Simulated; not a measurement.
# ScCuO2, one cell by several methods

```
Sc Cu O
1.0
     1.60775    0.92823    5.69633
    -1.60775    0.92823    5.69633
     0.00000   -1.85647    5.69633
Sc Cu O
1 1 2
Direct
  0.50000 0.50000 0.50000
  0.00000 0.00000 0.00000
  0.10520 0.10520 0.10520
  0.89480 0.89480 0.89480
```

Atoms are numbered in the order listed.

The cell comes from COD entry 1539824, which wasn't checked; take it as a given geometry.

Levels of theory: DFT, PBE, PAW with the program's default frozen-core files, scalar-relativistic; DFT, PBE, all-electron PAW with datasets made for the crystal, scalar-relativistic; DFT, PBE, all-electron LAPW, scalar-relativistic.

For PAW: a Γ-centred 12×12×12 k mesh, Fermi–Dirac smearing of 0.05 eV, cutoff 420 eV, no spin polarisation. The crystal-made all-electron datasets (AE datasets) take a cutoff of 540 eV at this cell. LAPW targets a basis error of 1 meV/atom. The runs share mesh, smearing and spin set-up. Plane-wave (PAW) pressures include the program's estimate of the Pulay term.

Stress and pressure are positive in compression.

Levels count from the top of the valence band.

| quantity | PAW | AE datasets | LAPW |
| --- | --- | --- | --- |
| pressure (GPa) | 2.84 | 2.87 | 2.87 |
| stress xx (GPa) | 1.30 | 1.32 | 1.32 |
| stress zz (GPa) | 5.94 | 5.97 | 5.97 |
| force on O3, z (eV/Å) | 0.906 | 0.905 | 0.905 |
| band gap (eV) | 2.103 | 2.096 | 2.096 |
| highest filled level at S2 (eV) | -0.048 | -0.044 | -0.044 |
| lowest empty level at S2 (eV) | 3.100 | 3.095 | 3.095 |
| highest filled level at H2 (eV) | -0.053 | -0.049 | -0.049 |
| lowest empty level at H2 (eV) | 3.122 | 3.117 | 3.117 |
| highest filled level at H0 (eV) | -0.053 | -0.049 | -0.049 |
| lowest empty level at H0 (eV) | 3.122 | 3.117 | 3.117 |

PAW's pressure differs from the LAPW value by -0.03 GPa.

Run times: 3 timed runs behind this (inputs of 4 atoms) took 49 s to 4.6 min of wall time each, on one thread (processor not recorded). The program was a development build.
